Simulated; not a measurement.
# Band structure of ZnPt

```xyz
2
Lattice="2.8640 0.0000 0.0000 0.0000 2.8640 0.0000 0.0000 0.0000 3.5100" Properties=species:S:1:pos:R:3 pbc="T T T"
Zn    1.4320    1.4320    1.7550
Pt    0.0000    0.0000    0.0000
```

Atoms are numbered in the order listed.

The cell is COD entry 1522602, as deposited and not checked against the literature; nothing was relaxed.

Spin–orbit coupling is left out, though it moves levels of the heavy atoms by tenths of an eV or more.

All numbers below come from an electronic-structure code, DFT, PBE, all-electron LAPW, scalar-relativistic.

Sampling and basis: a Γ-centred 11×11×9 k mesh, Fermi–Dirac smearing of 0.05 eV, basis error target 0.25 meV/atom, no spin polarisation.

Points in fractions of the reciprocal vectors of this cell: Γ (0, 0, 0), X (0, 0.5, 0), M (0.5, 0.5, 0), Z (0, 0, 0.5), R (0, 0.5, 0.5), A (0.5, 0.5, 0.5). The path joins them by straight lines in the order Γ–X–M–Γ–Z–R–A–Z–X; legs that retrace an earlier one aren't tabulated. Energies are in eV from the Fermi level.

List the levels at X between -8 and 6 eV.

-7.25, -7.03, -6.97, -6.81, -6.66, -6.47, -4.19 (×2), -4.06, -2.58, -1.55, 1.22.

List the levels at M between -8 and 6 eV.

-7.79, -7.62, -7.47 (×2), -6.34, -5.00, -2.53, -2.50 (×2), -0.32 (×2), 0.23, 5.14, 5.62.

List the levels at Γ between -8 and 6 eV.

-7.64, -7.59, -6.84 (×2), -6.61, -4.51, -3.91, -1.45 (×2), -0.89, 2.52.

What is the band gap?

none: bands cross the Fermi level, a metal.

The run behind this (2 atoms in its input) took 74 s of wall time on one thread (processor not recorded). Command: `dft run input.yaml --threads 1 --pin off --max-ram 2048MiB --backend cpu --events-out ev --progress --plain --runs-dir out`. The program was a development build.
